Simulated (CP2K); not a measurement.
Sn2Ir:

```
Ir Sn
1.0
     4.48164    0.00000    0.00000
     2.24082    3.88122    0.00000
     2.24082    1.29374    3.65925
Ir Sn
1 2
Direct
  0.00000 0.00000 0.00000
  0.75000 0.75000 0.75000
  0.25000 0.25000 0.25000
```

Base run:

- Program: CP2K 2026.2
- Functional: PBE
- Potentials or basis: POTENTIAL_UZH Ir GTH-PBE-q17, Sn GTH-PBE-q4; TZV2P-MOLOPT-PBE-GTH basis
- Density cutoff: 6123 eV
- k mesh: 7 × 7 × 7
- Occupations: fermi-dirac, width 0.05 eV
- Spin: no spin polarisation

Its results: band gap on the k mesh none (metal or under the smearing width); pressure 7.8 GPa.

Q: After a change of settings the same cell gave: band gap on the k mesh none (metal or under the smearing width); pressure 9.0 GPa. Which change was it?
A. potentials or basis from POTENTIAL_UZH Ir GTH-PBE-q17, Sn GTH-PBE-q4; TZV2P-MOLOPT-PBE-GTH basis to POTENTIAL_UZH Ir GTH-PBE-q17, Sn GTH-PBE-q4; DZVP-MOLOPT-PBE-GTH basis; basis sets from Ir TZV2P-MOLOPT-PBE-GTH-q17, Sn TZV2P-MOLOPT-PBE-GTH-q4 to Ir DZVP-MOLOPT-PBE-GTH-q17, Sn DZVP-MOLOPT-PBE-GTH-q4
B. potentials or basis from POTENTIAL_UZH Ir GTH-PBE-q17, Sn GTH-PBE-q4; TZV2P-MOLOPT-PBE-GTH basis to POTENTIAL_UZH Ir GTH-PBE-q17, Sn GTH-PBE-q4; TZVP-MOLOPT-PBE-GTH basis; basis sets from Ir TZV2P-MOLOPT-PBE-GTH-q17, Sn TZV2P-MOLOPT-PBE-GTH-q4 to Ir TZVP-MOLOPT-PBE-GTH-q17, Sn TZVP-MOLOPT-PBE-GTH-q4
C. potentials or basis from POTENTIAL_UZH Ir GTH-PBE-q17, Sn GTH-PBE-q4; TZV2P-MOLOPT-PBE-GTH basis to POTENTIAL_UZH Ir GTH-PBE-q17, Sn GTH-PBE-q4; ccGRB-D basis; basis sets from Ir TZV2P-MOLOPT-PBE-GTH-q17, Sn TZV2P-MOLOPT-PBE-GTH-q4 to Ir ccGRB-D-q17, Sn ccGRB-D-q4

A: C.

Caveats: the basis of atomic orbitals isn't converged, which shifts pressures, moduli and gaps.

Cost: 4 timed runs behind this (PBE single point; inputs of 3 atoms) took 31 to 64 s of wall time each, on one thread of Arm Neoverse V2. Launch command: `OMP_NUM_THREADS=1 cp2k.psmp -i sn2ir_scf.inp -o sn2ir_scf.out`. The hosts were shared with other jobs.
